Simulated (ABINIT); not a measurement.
Runs of ABINIT 10.8.3 (patched build) on TePd. The structure is hexagonal, space group P6_3/mmc (No. 194). The conventional cell has a = 4.152 Å, b = 4.152 Å, c = 5.672 Å, α = 90.00°, β = 90.00°, γ = 120.00°. Te (site symmetry -6m2) has 6 Pd at 2.79 Å as nearest neighbours. Pd (site symmetry -3m) has 6 Te at 2.79 Å and 2 Pd at 2.84 Å as nearest neighbours. 

```tsv
task	level	potentials or basis	cell	k mesh	cutoff (eV)	cutoff smearing ecutsm (Ha)	optimiser	force threshold (eV/Å)	dispersion computed by	fine-grid cutoff	mesh quality	gap on the mesh (eV)	pressure (GPa)	relaxed volume (Å³/atom)
single point	PBEsol	PseudoDojo NC SR PBEsol v0.4.1 standard	atoms moved at random, drawn with an rms of 0.05 Å	7 × 7 × 5	1116	-	-	-	-	-	not flagged	none	-0.1	-
relaxation of cell and atoms	PBE+D4	JTH PAW PBE v2.0	relaxed	4 × 4 × 3	599	0.5	LBFGS	0.02	dftd4 4.3.1	1197.3 eV	coarse	none	-0.1	21.52
relaxation of cell and atoms	PBE	JTH PAW PBE v2.0	relaxed	4 × 4 × 3	599	0.5	LBFGS	0.02	-	1197.3 eV	coarse	none	-0.1	(a)
relaxation of cell and atoms	PBE+D3	JTH PAW PBE v2.0	relaxed	4 × 4 × 3	599	0.5	LBFGS	0.02	simple-dftd3 1.7.0	1197.3 eV	coarse	none	0.0	21.57
relaxation of cell and atoms	PBE+D3(BJ)	JTH PAW PBE v2.0	relaxed	4 × 4 × 3	599	0.5	LBFGS	0.02	simple-dftd3 1.7.0	1197.3 eV	coarse	none	0.0	21.40
```

Alike in all rows: no spin polarisation; smearing fermi-dirac 0.05 eV.

Problem. Estimate the missing entries.

Solution. (a) 22.29.

Caveats: some runs use coarse meshes; pairwise dispersion overbinds metals, which lowers pressure and volume (some runs).

A k mesh can miss the band edges, and the runs leave out spin-orbit coupling on Pd, Te.

A gap of «none» marks a metal or a gap under the smearing width.

The runs don't all hold the same shells in valence.

Wall-clock times with 4 atoms in the input: PBE+D4 cell relaxation, 5.2 min; PBE+D3(BJ) cell relaxation, 5.9 min; PBE cell relaxation, 6.1 min; PBE+D3 cell relaxation, 7.1 min; PBEsol single point, 31 min. They ran on one thread of Arm Neoverse V2. Launch command of the longest: `abinit run.abi > log 2>&1`. This isn't a like-for-like benchmark. The hosts were shared with other jobs, which can slow a run.
